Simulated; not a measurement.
Debugging an equation of state with a fit of MoH, space group P6_3/mmc (unnamed code's Python interface).

Script `eos_moh.py`:
```python
'''Energy against volume for MoH, with a fit.'''

import dft as az
from ase.eos import EquationOfState
from ase.units import GPa
import numpy as np

ECUT = 450
SMEARING = 'cold'
WIDTH_EV = 0.15
TOLERANCE = 1e-10
XC = 'pbesol'
KGRID = (9, 9, 5)

VECTORS = np.array([
    [2.92897785, 0.0, 0.0],
    [-1.46448892, 2.53656922, 0.0],
    [0.0, 0.0, 5.139776],
])
SITES = [
    ('H', (1 / 3, 2 / 3, 0.25)),
    ('H', (2 / 3, 1 / 3, 0.75)),
    ('Mo', (0.0, 0.0, 0.0)),
    ('Mo', (0.0, 0.0, 0.5)),
]


def make_crystal(cell):
    crystal = az.Crystal(lattice=az.Lattice.of(cell))
    for symbol, position in SITES:
        crystal = crystal.atom(symbol, position)
    return crystal

# uniform scaling of the cell
volumes, energies = [], []
for scale in np.linspace(0.92, 1.08, 7):
    cell = VECTORS * scale ** (1 / 3)
    model = make_crystal(cell).calculation()
    model = model.basis(ECUT)
    model.occupations(SMEARING, width=WIDTH_EV)
    model = model.scf(tolerance=TOLERANCE)
    model = model.pseudopotentials('paw')
    model = model.functional(XC)
    model = model.kpoints(*KGRID)
    report = model.run(threads=1).report
    volumes.append(abs(np.linalg.det(cell)) / len(SITES))
    energies.append(report['free_energy_ev'] / len(SITES))
    print(f'V = {volumes[-1]:8.4f} A^3/atom  F = {energies[-1]:.5f} eV/atom')

eos = EquationOfState(volumes, energies, eos='sj')
v0, e0, bulk = eos.fit()
print(f'V0 = {v0:.4f} A^3/atom, E0 = {e0:.5f} eV/atom, B = {bulk / GPa:.1f} GPa')
eos.plot('eos.png')
```

```console
$ python eos_moh.py
Traceback (most recent call last):
  File "eos_moh.py", line 45, in <module>
    report = model.run(threads=1).report
             ~~~~~~~~~^^^^^^^^^^^
  ...
dft.RefusalError: YAML parse error: `scf.occupations.method` is required: fixed only where the cell keeps a band gap throughout the run, explicit beside scf.occupations.values (under evaluate: without them), else a smearing such as fermi_dirac (scf.occupations.width is optional; its entry in the input reference gives the default)
```
(Library frames cut from the traceback.)

What is wrong, and how is it mended?

The fault: each step returns a new calculation, and this one's result is thrown away. Mended:

```diff
--- before
+++ after
@@ -39,3 +39,3 @@
     model = model.basis(ECUT)
-    model.occupations(SMEARING, width=WIDTH_EV)
+    model = model.occupations(SMEARING, width=WIDTH_EV)
     model = model.scf(tolerance=TOLERANCE)
```

After the fix:

```console
$ python eos_moh.py
V =   8.7828 A^3/atom  F = -2456.14015 eV/atom
V =   9.0374 A^3/atom  F = -2456.14822 eV/atom
V =   9.2920 A^3/atom  F = -2456.14577 eV/atom
V =   9.5466 A^3/atom  F = -2456.13423 eV/atom
V =   9.8011 A^3/atom  F = -2456.11482 eV/atom
V =  10.0557 A^3/atom  F = -2456.08862 eV/atom
V =  10.3103 A^3/atom  F = -2456.05655 eV/atom
V0 = 9.1005 A^3/atom, E0 = -2456.14853 eV/atom, B = 227.7 GPa
```

Caveats:
- Absolute energies stand on the zero of these potentials, so only differences at equal settings mean something.
- Shape and fractional positions are held along the curve, so the bulk modulus is an upper value where they are free to relax, by a factor of two or more in layered or hydrogen-bonded cells.
- For a metal this k-point mesh is coarse: on a finer one energies can move by several to tens of meV an atom and pressures by half a GPa or more, differences at one mesh by less.
- This cell is a computed structure, which may not be the phase found in nature.
- The whole script took 12 s on 1 thread of Arm Neoverse V1, with other jobs on the host, peak memory 0.38 GiB.
